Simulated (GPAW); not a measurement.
CuO:

```xyz
6
Lattice="4.1609 0.0000 0.0000 0.0000 4.1609 0.0000 0.0000 0.0000 3.8876" Properties=species:S:1:pos:R:3 pbc="T T T"
Cu    2.0805    0.0000    1.9438
Cu    0.0000    2.0805    1.9438
Cu    0.0000    0.0000    0.0000
O     0.0000    0.0000    1.9438
O     2.0805    0.0000    0.0000
O     0.0000    2.0805    0.0000
```

Measurements of this composition are mostly on another form, of space group No. 15.

Program: GPAW 26.7.0. Alike in all runs: no spin polarisation; cell as given; smearing fermi-dirac 0.05 eV.

Q: Order these runs on this cell by their pressure, lowest first.
A. level LDA; potentials or basis the program's PAW data sets (release 1.2.1) made for this functional, pw; k mesh 4 × 4 × 4; cutoff (eV) 800; maxiter 150; band path GXMGZRAZ,XR,MA; band points 100; mesh quality coarse
B. level r2SCAN+U; potentials or basis GPAW PAW data sets (gpaw-data 1.2.1), pw; U Cu d U = 4.5 eV; k mesh 4 × 4 × 4; cutoff (eV) 800; maxiter 150; band path GXMGZRAZ,XR,MA; band points 100; mesh quality coarse
C. level LDA; potentials or basis the program's PAW data sets (release 1.2.1) made for this functional, pw; k mesh 5 × 5 × 6; cutoff (eV) 600; maxiter 120; convergence default; mesh quality not flagged

A: C (-13.6 GPa), A (-10.0 GPa), B (-3.2 GPa).

Caveats: some runs use coarse meshes; with this Cu data set, volumes or pressures lay over 1.5 % or 2 GPa off other programs in two to four cells of ten; an odd number of electrons without spin polarisation forces a metal; a magnetic or distorted state may lie lower; the run has no spin polarisation; the PAW data sets were made with another functional, which shifts forces and pressure a little (some runs); U without spin polarisation on a metal has little footing (some runs).

Not every run made on this cell is shown here.

Wall times with 6 atoms in the input: LDA single point, 64 s on one thread of Arm Neoverse V1; LDA band structure, 4.5 min on one thread of Arm Neoverse V2; r2SCAN+U band structure, 14 min on one thread of Arm Neoverse V1. The times give a sense of scale, and aren't a controlled comparison. The hosts were shared, so the times are rough.
